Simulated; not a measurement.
Crystal: TiRu.

```
Ru Ti
1.0
     3.06700    0.00000    0.00000
     0.00000    3.06700    0.00000
     0.00000    0.00000    3.06700
Ru Ti
1 1
Direct
  0.00000 0.00000 0.00000
  0.50000 0.50000 0.50000
```

```yaml
Program: an electronic-structure code
Task: single point
Functional: PBE
Potentials_or_basis: built-in PAW
Cutoff: "420 eV (not typed: the program's choice for these potentials)"
k_mesh: 9 × 9 × 9
Occupations: fermi-dirac, width 0.05 eV
Spin: no spin polarisation
```

On this cell: pressure 3.2 GPa; largest force zero by symmetry; band gap on the k mesh none (metal or under the smearing width).

The same run follows on a disturbed copy (atoms moved at random, drawn with an rms of 0.05 Å):

```
Ru Ti
1.0
     3.06700    0.00000    0.00000
     0.00000    3.06700    0.00000
     0.00000    0.00000    3.06700
Ru Ti
1 1
Cartesian
  -0.0343 0.0528 -0.0056
  1.4924 1.4920 1.5367
```

**Question.** What does the disturbed cell give?

**Answer.** The energy (extrapolated to zero smearing) moves by +13.3 meV/atom; pressure 3.8 GPa; largest force 0.568 eV/Å; band gap on the k mesh none (metal or under the smearing width).

Forces on the atoms (eV/Å):
```
Ru  -0.040 -0.564  0.053
Ti   0.040  0.564 -0.053
```

Stress tensor (GPa, compression positive):
```
 3.87  0.03  0.00
 0.03  3.62 -0.03
 0.00 -0.03  3.87
```

Of two timed runs behind this (PBE single point; inputs of 2 atoms), the shorter needed 1.1 s of wall time and the longer 9.9 s, on 2 threads of Intel Xeon Platinum 8259CL (Skylake/Cascade Lake). Launch command: `dft run input.yaml --threads 2 --pin off --max-ram 5120MiB --backend cpu --events-out ev --progress --plain --runs-dir out`. The hosts were shared with other jobs. The program was a development build.
